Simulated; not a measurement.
## Carriers in TiO₂ (P4_2/mnm)

```xyz
6
Lattice="4.5969 0.0000 0.0000 0.0000 4.5969 0.0000 0.0000 0.0000 2.9535" Properties=species:S:1:pos:R:3 pbc="T T T"
Ti    0.0000    0.0000    0.0000
Ti    2.2985    2.2985    1.4768
O     1.4004    1.4004    0.0000
O     0.8981    3.6988    1.4768
O     3.1966    3.1966    0.0000
O     3.6988    0.8981    1.4768
```

Conventional cell: a = 4.597 Å, b = 4.597 Å, c = 2.954 Å, α = 90.00°, β = 90.00°, γ = 90.00°. Around Ti (atom 1) lie 6 O at 1.95 to 1.98 Å. O (atom 3) has 3 Ti at 1.95 to 1.98 Å as nearest neighbours.

Computed, not measured; unless marked otherwise by r²SCAN, all-electron LAPW, scalar-relativistic. k mesh 4×4×6, fixed occupations, basis error target 1 meV/atom. The cell was relaxed by PAW under this functional.

Extrema are searched on a 6×6×10 mesh and refined by Newton steps; masses come from band slopes 0.005 Å⁻¹ away, 1/m* = (1/ħ²) d²E/dk², negative for holes (the finite step makes the lightest masses up to about 3 % heavy). k is in units of the reciprocal vectors.

(1) Where are the band edges, and is the gap direct?

(2) What are the electron masses at the edge?

(3) What are the hole masses at the edge?

(4) Along the Cartesian direction x+y the conduction slope is 0.03273 eV·Å one step out. What is it four steps out, and what does that say?

(5) What electronic dielectric constant and refractive index follow from the same bands (independent particles)?

(6) What gap does PAW give in the same cell?

Answers

(1) The valence maximum lies at Gamma (0.000, 0.000, 0.000) and the conduction minimum at Gamma (0.000, 0.000, 0.000), so the generalised Kohn-Sham gap of 2.212 eV is direct. A further conduction extremum at M (-0.500, -0.500, 0.000) lies 0.040 eV from the edge (1 equivalent point). A further conduction extremum at R (0.000, -0.500, -0.500) lies 0.052 eV from the edge (2 equivalent points).

(2) The principal masses are 0.583, 1.16, 1.16 mₑ. One valley has a density-of-states mass (m₁m₂m₃)^(1/3) = 0.924; the direction-averaged conductivity mass 3/Σ(1/mᵢ) is 0.874 mₑ.

(3) The principal masses are 2.29, 2.29, 3.72 mₑ. One valley has a density-of-states mass (m₁m₂m₃)^(1/3) = 2.69; the direction-averaged conductivity mass 3/Σ(1/mᵢ) is 2.62 mₑ.

(4) 0.1286 eV·Å, 3.930 times the first; a parabola would give 4, so the band is nearly parabolic here.

(5) ε∞ = (6.61, 6.61, 7.74), so n ≈ √ε∞ = 2.64 (mean over directions) well under the gap and the normal reflectivity is ((n − 1)/(n + 1))² = 0.203. Local fields, left out here, lower ε∞ by several per cent.

(6) 2.220 eV, 8 meV from the LAPW value.

Known limits: semilocal gaps are low, and what follows the gap (onsets, screening, light masses) shifts with it; other valleys lie close above the edge, and their spacing can be off by tenths of an eV; the frozen-core PAW files of the compared runs were fitted under PBE, their cores solved anew for this functional.

Time and hardware: 3 timed runs behind this (inputs of 6 atoms) needed 8.3 s to 3.3 min of wall time each, on 2 threads of Arm Neoverse V1. For example: r2SCAN band structure, 3.3 min. Launch command: `dft run input.yaml --threads 2 --pin off --max-ram 6144MiB --backend cpu --events-out ev --progress --plain --runs-dir out`. The hosts were shared with other jobs. The program was a development build.
